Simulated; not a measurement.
# Computed properties of Ba₂N

```yaml
crystal:
  lattice:
    - [1.99540, 1.15204, 7.35967]
    - [-1.99540, 1.15204, 7.35967]
    - [0.00000, -2.30409, 7.35967]
  atoms:
    - { symbol: Ba, position: [0.26690, 0.26690, 0.26690] }
    - { symbol: Ba, position: [0.73310, 0.73310, 0.73310] }
    - { symbol: N, position: [0.00000, 0.00000, 0.00000] }
```

Atoms are numbered in the order listed.

The cell is COD entry 1535917, as deposited and not checked against the literature; nothing was relaxed.

Spin–orbit coupling is left out, though it moves levels of the heavy atoms by tenths of an eV or more.

All numbers are computed: DFT, LDA, all-electron LAPW, scalar-relativistic; DFT, LDA, PAW with the program's default frozen-core files, scalar-relativistic.

For LAPW: a Γ-centred 9×9×9 k mesh, Fermi–Dirac smearing of 0.02 eV, basis error target 1 meV/atom, no spin polarisation. PAW takes a cutoff of 420 eV at this cell (files made with PBE, cores remade for this functional). The runs share mesh, smearing and spin set-up. Values come from LAPW unless marked.

```
Stress xx, yy, zz (compression positive)                                                                               : -2.37, -2.37, -0.98 GPa
Löwdin charges (with 1.08 e of the cell spilling out of the atomic basis, so their sizes and signs hang on that basis) : Ba1 1.39, N3 -1.69 e
Pressure at this cell                                                                                                  : -1.91 GPa
Largest force                                                                                                          : 0.00433 Ha/bohr on Ba1
Bader charges (from the PAW run)                                                                                       : Ba1 +0.86, N3 -1.71 e
Volume per atom                                                                                                        : 33.84 Å³
```

Task: Band gap: what does the calculation give?

Result: none: with an odd electron count and no spin polarisation the bands can't all be full, a metal in this set-up (in compounds, spin order or a distortion in a larger cell can open a gap).

Task: Density of states at the Fermi level (0.2 eV bin): what does the calculation give?

Result: 2.49 states/eV per cell.

Timing: of two timed runs behind this (inputs of 3 atoms), the shorter took 29 s of wall time and the longer 70 s, on one thread of Arm Neoverse V2. Launch command: `dft run input.yaml --threads 1 --pin off --max-ram 4096MiB --backend cpu --events-out ev --progress --plain --runs-dir out`. The hosts were shared, so the times are rough. The program was a development build.
